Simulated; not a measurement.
**YN under changes of volume**

One of the cells (18.567 Å³/atom); the others are scaled copies at fixed shape and fractional positions:

```
Y N
1.0
     0.00000    2.64799    2.64799
     2.64799    0.00000    2.64799
     2.64799    2.64799    0.00000
Y N
1 1
Direct
  0.00000 0.00000 0.00000
  0.25000 0.25000 0.25000
```

The cell comes from a database or a generator and needn't be the stable form of this composition.

* Program: an electronic-structure code
* Functional: LDA
* Potentials or basis: all-electron LAPW, scalar-relativistic
* Cutoff: 274 eV (chosen from the basis error)
* Basis error allowed: 0.001 eV/atom
* k mesh: 9 × 9 × 9
* Occupations: fermi-dirac, width 0.05 eV
* Spin: no spin polarisation

```csv
volume (Å³/atom),energy over the lowest point (meV/atom),pressure (GPa),gap on the mesh (eV)
17.453,0.00,-0.2,2.17
17.825,3.36,-2.7,2.12
18.196,?,?,?
18.567,26.32,-7.1,2.02
18.939,44.88,-8.9,1.97
19.310,67.55,-10.6,1.92
19.681,93.92,-12.1,1.87
```

What does the run at 18.196 Å³/atom give?

Energy over the lowest point 12.31 meV/atom; pressure -5.0 GPa; gap on the mesh 2.07 eV.

Worked out: A Birch-Murnaghan fit of order 3 (a polynomial in V^(-2/3)) to the other rows has its minimum at 17.43 Å³/atom, just outside them, with B0 = V·E''(V) = 126 GPa and B' = 3.8. It gives 12.32 meV/atom at 18.196 Å³/atom, against the run's 12.31, and -dE/dV = -5.0 GPa, against -5.0. A straight line through the other rows of the gap, of slope -2.49 eV per unit of ln V, gives 2.07 eV, against the run's 2.07.

Energies are extrapolated to zero smearing.

Caveats: an odd mesh through Γ misses points on the zone boundary, where band edges often lie. Spin-orbit coupling on Y is left out.

Cost: 7 timed runs behind this (LDA single point; inputs of 2 atoms) took 15 to 16 s of wall time each (median 15 s), on one thread of Arm Neoverse V1. Launch command: `dft run input.yaml --threads 1 --pin off --max-ram 3072MiB --backend cpu --events-out ev --progress --plain --runs-dir out`. The hosts were shared, and the program was a development build.
